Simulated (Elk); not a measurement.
# In2Au: other settings in Elk

How much does the result for In2Au hang on the settings? Changed: swidth 0.0005, epspot 1e-05, lmaxapw 10. The runs shown use Elk.

Computed with Elk 11.2.3 with local patches (DFT, PBE, all-electron APW+lo, core hole, Dirac cores, scalar-relativistic bands, unless a step's input says otherwise).

## (1) Starting point

Symmetry: Fm-3m, No. 225, cubic system. The conventional cell has a = 6.502 Å, b = 6.502 Å, c = 6.502 Å, α = 90.00°, β = 90.00°, γ = 90.00°. In (site symmetry -43m) is surrounded by 4 Au at 2.82 Å. Au (site symmetry m-3m) has 8 In at 2.82 Å as nearest neighbours.

Structure file:

```cif
data_structure
_symmetry_space_group_name_H-M 'P 1'
_symmetry_Int_Tables_number 1
_cell_length_a 4.5976
_cell_length_b 4.5976
_cell_length_c 4.5976
_cell_angle_alpha 60.000
_cell_angle_beta 60.000
_cell_angle_gamma 60.000
_cell_volume 68.72
loop_
_atom_site_label
_atom_site_type_symbol
_atom_site_fract_x
_atom_site_fract_y
_atom_site_fract_z
_atom_site_occupancy
In1 In 0.25000 0.25000 0.25000 1
In2 In 0.75000 0.75000 0.75000 1
Au1 Au 0.00000 0.00000 0.00000 1
```

Elk's input and logs are in atomic units (hartree, bohr).

Atoms are numbered in the order of the input: In1, In2, Au3.

## (2) The reference run

File elk.in:

```
tasks
  0

xctype
  20

rgkmax
  7.0

gmaxvr
  12.0

lmaxapw
  8

lmaxo
  6

lmaxi
  3

nrmtscf
  1.5

nempty
  5

epspot
  1e-06

epsengy
  1e-05

maxscl
  120

lradstp
  4

swidth
  0.003

sppath
  './'

avec
  0.00000000000 6.14349963116 6.14349963116
  6.14349963116 0.00000000000 6.14349963116
  6.14349963116 6.14349963116 0.00000000000

atoms
  3
  'In_h1.in'
  1
  0.250000000000 0.250000000000 0.250000000000   0.000 0.000 0.000
  'In.in'
  1
  0.750000000000 0.750000000000 0.750000000000   0.000 0.000 0.000
  'Au.in'
  1
  0.000000000000 0.000000000000 0.000000000000   0.000 0.000 0.000

ngridk
  7 7 7
```

File In_h1.in:

```
 'In_h1'    : spsymb
 'indium'                                   : spname
  -49.0000    : spzn
   209300.4102                              : spmass
  0.285714E-06    2.4300    54.7600    600    : rminsp, rmt, rmaxsp, nrmt
  16                                        : nstsp
   1   0   1   2.00000  T    : nsp, lsp, ksp, occsp, spcore
   2   0   1   2.00000  T
   2   1   1   2.00000  T
   2   1   2   4.00000  T
   3   0   1   2.00000  T
   3   1   1   2.00000  T
   3   1   2   3.00000  T
   3   2   2   4.00000  T
   3   2   3   6.00000  T
   4   0   1   2.00000  T
   4   1   1   2.00000  F
   4   1   2   4.00000  F
   4   2   2   4.00000  F
   4   2   3   6.00000  F
   5   0   1   2.00000  F
   5   1   1   2.00000  F
   1                                        : apword
    0.1500   0  F                           : apwe0, apwdm, apwve
   0                                        : nlx
   5                                        : nlorb
   0   2                                    : lorbl, lorbord
    0.1500   0  F                           : lorbe0, lorbdm, lorbve
    0.1500   1  F
   1   2                                    : lorbl, lorbord
    0.1500   0  F                           : lorbe0, lorbdm, lorbve
    0.1500   1  F
   2   2                                    : lorbl, lorbord
    0.1500   0  F                           : lorbe0, lorbdm, lorbve
    0.1500   1  F
   1   2                                    : lorbl, lorbord
    0.1500   0  F                           : lorbe0, lorbdm, lorbve
   -2.7840   0  T
   2   2                                    : lorbl, lorbord
    0.1500   0  F                           : lorbe0, lorbdm, lorbve
   -0.6687   0  T
```

File In.in:

```
 'In'                                       : spsymb
 'indium'                                   : spname
  -49.0000                                  : spzn
   209300.4102                              : spmass
  0.285714E-06    2.4300    54.7600    600    : rminsp, rmt, rmaxsp, nrmt
  16                                        : nstsp
   1   0   1   2.00000  T                   : nsp, lsp, ksp, occsp, spcore
   2   0   1   2.00000  T
   2   1   1   2.00000  T
   2   1   2   4.00000  T
   3   0   1   2.00000  T
   3   1   1   2.00000  T
   3   1   2   4.00000  T
   3   2   2   4.00000  T
   3   2   3   6.00000  T
   4   0   1   2.00000  T
   4   1   1   2.00000  F
   4   1   2   4.00000  F
   4   2   2   4.00000  F
   4   2   3   6.00000  F
   5   0   1   2.00000  F
   5   1   1   1.00000  F
   1                                        : apword
    0.1500   0  F                           : apwe0, apwdm, apwve
   0                                        : nlx
   5                                        : nlorb
   0   2                                    : lorbl, lorbord
    0.1500   0  F                           : lorbe0, lorbdm, lorbve
    0.1500   1  F
   1   2                                    : lorbl, lorbord
    0.1500   0  F                           : lorbe0, lorbdm, lorbve
    0.1500   1  F
   2   2                                    : lorbl, lorbord
    0.1500   0  F                           : lorbe0, lorbdm, lorbve
    0.1500   1  F
   1   2                                    : lorbl, lorbord
    0.1500   0  F                           : lorbe0, lorbdm, lorbve
   -2.7840   0  T
   2   2                                    : lorbl, lorbord
    0.1500   0  F                           : lorbe0, lorbdm, lorbve
   -0.6687   0  T
```

File Au.in:

```
 'Au'                                       : spsymb
 'gold'                                     : spname
  -79.0000                                  : spzn
   359048.0562                              : spmass
  0.225018E-06    2.6200    44.0868    700    : rminsp, rmt, rmaxsp, nrmt
  22                                        : nstsp
   1   0   1   2.00000  T                   : nsp, lsp, ksp, occsp, spcore
   2   0   1   2.00000  T
   2   1   1   2.00000  T
   2   1   2   4.00000  T
   3   0   1   2.00000  T
   3   1   1   2.00000  T
   3   1   2   4.00000  T
   3   2   2   4.00000  T
   3   2   3   6.00000  T
   4   0   1   2.00000  T
   4   1   1   2.00000  T
   4   1   2   4.00000  T
   4   2   2   4.00000  T
   4   2   3   6.00000  T
   4   3   3   6.00000  F
   4   3   4   8.00000  F
   5   0   1   2.00000  T
   5   1   1   2.00000  F
   5   1   2   4.00000  F
   5   2   2   4.00000  F
   5   2   3   6.00000  F
   6   0   1   1.00000  F
   1                                        : apword
    0.1500   0  F                           : apwe0, apwdm, apwve
   0                                        : nlx
   7                                        : nlorb
   0   2                                    : lorbl, lorbord
    0.1500   0  F                           : lorbe0, lorbdm, lorbve
    0.1500   1  F
   1   2                                    : lorbl, lorbord
    0.1500   0  F                           : lorbe0, lorbdm, lorbve
    0.1500   1  F
   2   2                                    : lorbl, lorbord
    0.1500   0  F                           : lorbe0, lorbdm, lorbve
    0.1500   1  F
   3   2                                    : lorbl, lorbord
    0.1500   0  F                           : lorbe0, lorbdm, lorbve
    0.1500   1  F
   3   2                                    : lorbl, lorbord
    0.1500   0  F                           : lorbe0, lorbdm, lorbve
   -2.9275   0  T
   1   2                                    : lorbl, lorbord
    0.1500   0  F                           : lorbe0, lorbdm, lorbve
   -2.0422   0  T
   2   2                                    : lorbl, lorbord
    0.1500   0  F                           : lorbe0, lorbdm, lorbve
   -0.2406   0  T
```

Launch:

```console
> OMP_NUM_THREADS=1 elk
```

From INFO.OUT, the last loop alone:

```text
┌──────────────────┐
│ Loop number : 18 │
└──────────────────┘

Energies :
 Fermi                       :     0.29154463403251
 sum of occupied eigenvalues :     -18816.492933787
 electron kinetic            :      34225.984240093
 core electron kinetic       :      32898.443362874
 Coulomb                     :     -64332.665804516
 Coulomb potential           :     -52148.591576611
 nuclear-nuclear             :     -2778.5753182970
 electron-nuclear            :     -71022.038373055
 Hartree                     :      9467.9478868361
 Madelung                    :     -38258.370016211
 xc potential                :     -893.88559726899
 exchange                    :     -673.82056591217
 correlation                 :     -10.141581064871
 electron entropic           :    -0.11232136183266E-02
 total energy                :     -30790.644834613

Density of states at Fermi energy :    40.11136953
 (states/Hartree/unit cell)

Estimated indirect band gap :   0.9361823638E-03
 from k-point 12 to k-point 8
Estimated direct band gap   :   0.2547476167E-01
 at k-point 5

Charges :
 core                        :    107.0000000
 valence                     :    70.00000000
 interstitial                :    5.371201476
 muffin-tins (core leakage)
  species : 1 (In_h1)
   atom 1                    :    46.67180975     (  0.2245890168E-03)
  species : 2 (In)
   atom 1                    :    46.99894380     (  0.3351698023E-03)
  species : 3 (Au)
   atom 1                    :    77.95804497     (  0.2588949232E-03)
 total in muffin-tins        :    171.6287985
 total calculated charge     :    176.9986627
 total charge                :    177.0000000
 error                       :   0.1337306003E-02

┌──────────────────────────────┐
│ Self-consistent loop stopped │
└──────────────────────────────┘

Warning : core states of species 1 leak from the muffin-tin :   0.2245890168E-03

Warning : core states of species 2 leak from the muffin-tin :   0.3351698023E-03

Warning : core states of species 3 leak from the muffin-tin :   0.2588949232E-03

Wrote STATE.OUT
```

Wall time 27 s (1 thread of Intel Xeon Platinum 8488C (Sapphire Rapids), shared host); peak memory 0.08 GiB.

Read from it: no gap.

## (3) With swidth 0.0005, epspot 1e-05, lmaxapw 10

Changes to elk.in since step 2:

```diff
@@ -13,3 +13,3 @@
 lmaxapw
-  8
+  10
 
@@ -28,3 +28,3 @@
 epspot
-  1e-06
+  1e-05
 
@@ -40,3 +40,3 @@
 swidth
-  0.003
+  0.0005
```

In_h1.in is that of step 2.

In.in is that of step 2.

Au.in is that of step 2.

Launch:

```console
> OMP_NUM_THREADS=1 elk
```

On the terminal:

```text
┌─────────────────────────────────┐
│ Elk code version 11.2.3 started │
└─────────────────────────────────┘

Info(readinput): the functional depends on the density's gradient
 twice the muffin-tin radial points are taken where nrmtscf is not given

┌──────────────────┐
│ Current task : 0 │
└──────────────────┘

Info(findsymcrys): atomic basis shift (lattice) :
  0.7500000000      0.7500000000      0.7500000000
See GEOMETRY.OUT for new atomic positions

[...]

[...]

[... this warning comes again in later loops ...]

┌──────────────────┐
│ Elk code stopped │
└──────────────────┘
```

INFO.OUT:

```text
┌─────────────────────────┐
│ Elk code version 11.2.3 │
└─────────────────────────┘

All units are atomic (Hartree, Bohr, etc.)

┌─────────────────────────────────────────────────┐
│ Ground-state run starting from atomic densities │
└─────────────────────────────────────────────────┘

Lattice vectors :
   0.000000000       6.143499631       6.143499631
   6.143499631       0.000000000       6.143499631
   6.143499631       6.143499631       0.000000000

Reciprocal lattice vectors :
 -0.5113685753      0.5113685753      0.5113685753
  0.5113685753     -0.5113685753      0.5113685753
  0.5113685753      0.5113685753     -0.5113685753

Unit cell volume      :    463.7431474
Brillouin zone volume :   0.5348870702

Muffin-tin inner radius fraction :   0.1000000000E-01

Nuclei treated as point charges

Species : 1 (In_h1)
 parameters loaded from : In_h1.in
 name : indium
 nuclear charge    :   -49.00000000
 electronic charge :    49.00000000
 atomic mass :    209300.4102
 muffin-tin radius :    2.430000000
 number of radial points in muffin-tin :    897
 inner part over the whole radius :   0.9327841108E-02
 number on inner part of muffin-tin    :    641
 approximate nuclear radius :   0.8768807633E-04
 number of mesh points to nuclear radius :    337
 atomic positions (lattice), magnetic fields (Cartesian) :
  1 :   0.00000000  0.00000000  0.00000000    0.00000000  0.00000000  0.00000000

Species : 2 (In)
 parameters loaded from : In.in
 name : indium
 nuclear charge    :   -49.00000000
 electronic charge :    49.00000000
 atomic mass :    209300.4102
 muffin-tin radius :    2.430000000
 number of radial points in muffin-tin :    897
 inner part over the whole radius :   0.9327841108E-02
 number on inner part of muffin-tin    :    641
 approximate nuclear radius :   0.8768807633E-04
 number of mesh points to nuclear radius :    337
 atomic positions (lattice), magnetic fields (Cartesian) :
  1 :   0.50000000  0.50000000  0.50000000    0.00000000  0.00000000  0.00000000

Species : 3 (Au)
 parameters loaded from : Au.in
 name : gold
 nuclear charge    :   -79.00000000
 electronic charge :    79.00000000
 atomic mass :    359048.0562
 muffin-tin radius :    2.620000000
 number of radial points in muffin-tin :   1049
 inner part over the whole radius :   0.9597143737E-02
 number on inner part of muffin-tin    :    757
 approximate nuclear radius :   0.1033733540E-03
 number of mesh points to nuclear radius :    412
 atomic positions (lattice), magnetic fields (Cartesian) :
  1 :   0.75000000  0.75000000  0.75000000    0.00000000  0.00000000  0.00000000

Total number of atoms per unit cell :    3
Total muffin-tin volume :    195.5433747
 ratio of muffin-tin to unit cell volume :   0.4216631032

Spin treatment :
 spin-unpolarised

Number of Bravais lattice symmetries :   48
Number of crystal symmetries         :   24
Crystal has no inversion symmetry
Complex Hermitian eigensolver will be used

k-point grid :      7     7     7
k-point offset :    0.000000000       0.000000000       0.000000000
k-point set is reduced with full crystal symmetry group
Total number of k-points :       30

Muffin-tin radius times maximum |G+k| :    7.000000000
 using average radius
Maximum |G+k| for APW functions       :    2.807486631
Maximum (1/2)|G+k|²                   :    3.940990592
Maximum |G| for potential and density :    12.00000000
Constant for pseudocharge density :    8
 order of it for each species :   15  15  15
 order of it for pair densities of each species (exact exchange by exxq0 0: 15) :    9   9  11
Radial integration step length :    4

G-vector grid sizes :     35    35    35
Number of G-vectors :    13539

Maximum angular momentum used for
 APW functions            :   10
 outer part of muffin-tin :    6
 inner part of muffin-tin :    3

Total nuclear charge    :   -177.0000000
Total core charge       :    107.0000000
Total valence charge    :    70.00000000
Total excess charge     :    0.000000000
Total electronic charge :    177.0000000

Effective Wigner radius, rₛ :   0.8552082397

Number of empty states         :     15
Total number of valence states :     51
Total number of core states    :    108

Third-order local-orbitals added for an l without core states : T
Total number of local-orbitals :     72

Exchange-correlation functional :     20     0     0
 Perdew-Burke-Ernzerhof, Phys. Rev. Lett. 77, 3865 (1996)
 gradient requirement :    1
 generalised gradient approximation (GGA)

Smearing type :    3
 Fermi-Dirac
Smearing width :   0.5000000000E-03
Effective electronic temperature (K) :    157.8875124

Mixing type :    3
 Broyden mixing, J. Phys. A: Math. Gen. 17, L317 (1984)

Kohn-Sham potential initialised from atomic data

┌──────────────────────────────┐
│ Self-consistent loop started │
└──────────────────────────────┘

┌─────────────────┐
│ Loop number : 1 │
└─────────────────┘

Energies :
 Fermi                       :     0.18206565170203
 sum of occupied eigenvalues :     -18828.458329409
 electron kinetic            :      34215.569671040
 core electron kinetic       :      32898.585648768
 Coulomb                     :     -64323.435013335
 Coulomb potential           :     -52165.004161752
 nuclear-nuclear             :     -2778.5753182970
 electron-nuclear            :     -70986.932091639
 Hartree                     :      9442.0723966003
 Madelung                    :     -38240.932932459
 xc potential                :     -879.02383869609
 exchange                    :     -673.20455192080
 correlation                 :     -10.137547599987
 electron entropic           :    -0.53722379127768E-04
 total energy                :     -30791.207495539

Density of states at Fermi energy :    68.43571703
 (states/Hartree/unit cell)

Estimated indirect band gap :   0.7472169351E-03
 from k-point 2 to k-point 8
Estimated direct band gap   :   0.3738328212E-01
 at k-point 2

Charges :
 core                        :    107.0000000
 valence                     :    70.00000000
 interstitial                :    5.731895725
 muffin-tins (core leakage)
  species : 1 (In_h1)
   atom 1                    :    46.70832051     (  0.2306236393E-03)
  species : 2 (In)
   atom 1                    :    47.01181394     (  0.3461220863E-03)
  species : 3 (Au)
   atom 1                    :    77.54796983     (  0.2882544261E-03)
 total in muffin-tins        :    171.2681043
 total calculated charge     :    176.9985831
 total charge                :    177.0000000
 error                       :   0.1416855641E-02

[... loops 2 to 17 left out ...]

┌──────────────────┐
│ Loop number : 18 │
└──────────────────┘

Energies :
 Fermi                       :     0.29222095292981
 sum of occupied eigenvalues :     -18816.541112624
 electron kinetic            :      34225.970084094
 core electron kinetic       :      32898.445036074
 Coulomb                     :     -64332.652639838
 Coulomb potential           :     -52148.627049329
 nuclear-nuclear             :     -2778.5753182970
 electron-nuclear            :     -71021.983454639
 Hartree                     :      9467.9061330989
 Madelung                    :     -38258.339115173
 xc potential                :     -893.88414738853
 exchange                    :     -673.81943170559
 correlation                 :     -10.141680020568
 electron entropic           :    -0.64976849845681E-04
 total energy                :     -30790.643732447

Density of states at Fermi energy :    80.66907310
 (states/Hartree/unit cell)

Estimated indirect band gap :   0.4465818092E-03
 from k-point 8 to k-point 3
Estimated direct band gap   :   0.1096090933E-01
 at k-point 8

Charges :
 core                        :    107.0000000
 valence                     :    70.00000000
 interstitial                :    5.375465269
 muffin-tins (core leakage)
  species : 1 (In_h1)
   atom 1                    :    46.67161100     (  0.2245768374E-03)
  species : 2 (In)
   atom 1                    :    46.99569722     (  0.3351018753E-03)
  species : 3 (Au)
   atom 1                    :    77.95722650     (  0.2587104473E-03)
 total in muffin-tins        :    171.6245347
 total calculated charge     :    176.9986375
 total charge                :    177.0000000
 error                       :   0.1362517264E-02

┌──────────────────────────────┐
│ Self-consistent loop stopped │
└──────────────────────────────┘

Warning : core states of species 1 leak from the muffin-tin :   0.2245768374E-03

Warning : core states of species 2 leak from the muffin-tin :   0.3351018753E-03

Warning : core states of species 3 leak from the muffin-tin :   0.2587104473E-03

Wrote STATE.OUT
```

Run time: 29 s. Hardware: 1 thread of Intel Xeon Platinum 8488C (Sapphire Rapids), shared host; peak memory 0.08 GiB.

This run gives: no gap.

## (4) Comparison

| run | total energy (Ha) | sphere charge In1 (e) | sphere charge Au3 (e) |
| --- | --- | --- | --- |
| reference (PBE) | -30790.6448 | 46.672 | 77.958 |
| changed (PBE) | -30790.6437 | 46.672 | 77.957 |

## (5) Outcome

```
                         quantity           value
           change of total energy  +10.0 meV/atom
largest change of a sphere charge         0.003 e
                              gap     none → none
```

**Reading.** The total energy moves by +10.0 meV/atom. Sphere charges move by at most 0.003 e. More than one setting changed, so the shift can have more than one cause.
